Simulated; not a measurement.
Settings and field gradients in VOF3

Cell: a Materials Project structure (computed, not necessarily an observed phase).

Space group P4_1 (No. 76); a = 5.8308, c = 8.1759 Å.

| site | Wyckoff | site symmetry | x | y | z |
| --- | --- | --- | --- | --- | --- |
| V | 4a | 1 | 0.0011 | 0.2740 | 0.0204 |
| O | 4a | 1 | 0.0222 | 0.7692 | 0.7238 |
| F9 | 4a | 1 | 0.0157 | 0.2194 | 0.7690 |
| F10 | 4a | 1 | 0.2244 | 0.5342 | 0.4801 |
| F11 | 4a | 1 | 0.2255 | 0.4729 | 0.0090 |

One atom of each set is listed.

Reference run. Method: Kohn–Sham DFT, PBE, plane waves and PAW, scalar-relativistic, 420 eV cutoff, Γ-centred 4×4×3 k-points, Fermi–Dirac smearing 0.02 eV.

It gives V_zz (10²¹ V/m²) F10 7.85 (η 0.47), V -4.59 (η 0.70), O -1.30 (η 0.85), among others. Each of these runs changes the input as listed (caps on SCF iterations aside):

A. basis.xc_grid: not typed → 1; kpoints.mp_grid.grid: [4, 4, 3] → [1, 1, 1]
B. hamiltonian.hubbard: not typed → {sites: [{species: V, l: d, u_eff: 1.0}], double_counting: fll}; scf.mixing.preconditioner: not typed → kerker

(1) How does each run end, and how far do the gradients move?

## Answers

(1) 

| run | F10 V_zz (η) | V V_zz (η) | O V_zz (η) | largest change of a gradient tensor, all atoms | note |
| --- | --- | --- | --- | --- | --- |
| A | 8.38 (0.32) | -4.68 (0.69) | 1.39 (0.94) | 0.87 | converged; mesh coarser than the reference's; on O the largest value lies along another axis |
| B | 8.04 (0.41) | -4.71 (0.72) | -1.16 (0.86) | 0.29 | converged |

Run A moves them most, on F10 (V_zz from 7.85 to 8.38); against its own size the tensor moves most on O among sites above 0.3 (by 0.28, V_zz from -1.30 to 1.39).

Run A changes basis.xc_grid, kpoints.mp_grid.grid together, so the table can't tell their shares apart.

In run B the shift comes from hamiltonian.hubbard: the other keys steer the path to self-consistency or leave the density as it is.

On the reference run: The largest force is 1.0 eV/Å, so the atoms aren't at the calculated equilibrium and relaxing them would move these values.

Cost: 3 timed runs behind this (inputs of 20 atoms) took 5.3 to 90 s of wall time each, on one thread of Arm Neoverse V1. Launch command: `dft run input.yaml --threads 1 --pin off --max-ram 2560MiB --backend cpu --events-out ev --progress --plain --runs-dir out`. The hosts were shared with other jobs. The program was a development build.
